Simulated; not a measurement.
Field gradients of ZrO₂ from run to run

Cell of run 1: a COD entry (perhaps calculated rather than measured), atoms as given.

Space group P2_1/c (No. 14); a = 5.1487, b = 5.2023, c = 5.3231 Å, β = 99.16°.

```csv
site,Wyckoff,site symmetry,x,y,z
Zr,4e,1,0.2762,0.0397,0.2090
O5,4e,1,0.4490,0.7559,0.4792
O9,4e,1,0.0694,0.3315,0.3463
```

One atom of each set is listed.

Relaxed positions (PBE, cell held):

Zr (0.2766, 0.0421, 0.2097)
O5 (0.4482, 0.7576, 0.4789)
O9 (0.0702, 0.3353, 0.3422)

All runs are DFT with the program (plane waves and PAW, scalar-relativistic unless spin–orbit coupling is named, Γ-centred meshes, Fermi–Dirac smearing where given) in this cell.

Run 1: PBE, gradients read without the response of the cores, atoms as given; 420 eV, 5×5×5 k-points, smearing 0.02 eV.
Run 2: PBE, gradients read without the response of the cores, atoms relaxed; 420 eV, 5×5×5 k-points, smearing 0.02 eV.
Run 3: r2SCAN, gradients read without the response of the cores, at the relaxed atoms; 500 eV, 5×5×5 k-points, smearing 0.02 eV.

```tsv
run	Zr V_zz (η)	O5 V_zz (η)	O9 V_zz (η)
1	5.09 (0.21)	1.07 (0.59)	1.10 (0.57)
2	5.35 (0.13)	1.11 (0.75)	1.07 (0.81)
3	?	?	?
```

V_zz in 10²¹ V/m².

(1) Estimate the row of run 3.

Answers

(1) Zr: 5.37 (0.13); O5: 1.16 (0.77); O9: 1.04 (0.86). It lies nearest to run 2, from whose tensors on these sites it differs by 0.09 at most (largest principal value of the difference, on O5). Taken one at a time, the positions of the atoms (as given or relaxed) move the tensors on these sites by up to 0.39 (largest principal value of the change, on Zr), the functional (r2SCAN with its higher cutoff) by 0.09 (O5).

Without spin–orbit coupling (the program notes it for Zr) the gradients can shift by some per cent, and by up to a factor of two, as the program warns.

Cost: 3 timed runs behind this (inputs of 12 atoms) needed 24 to 95 s of wall time each, on one thread of Intel Xeon Platinum 8259CL (Skylake/Cascade Lake). Launch command: `dft run input.yaml --threads 1 --pin off --max-ram 3072MiB --backend cpu --events-out ev --progress --plain --runs-dir out`. The hosts were shared, and the program was a development build.
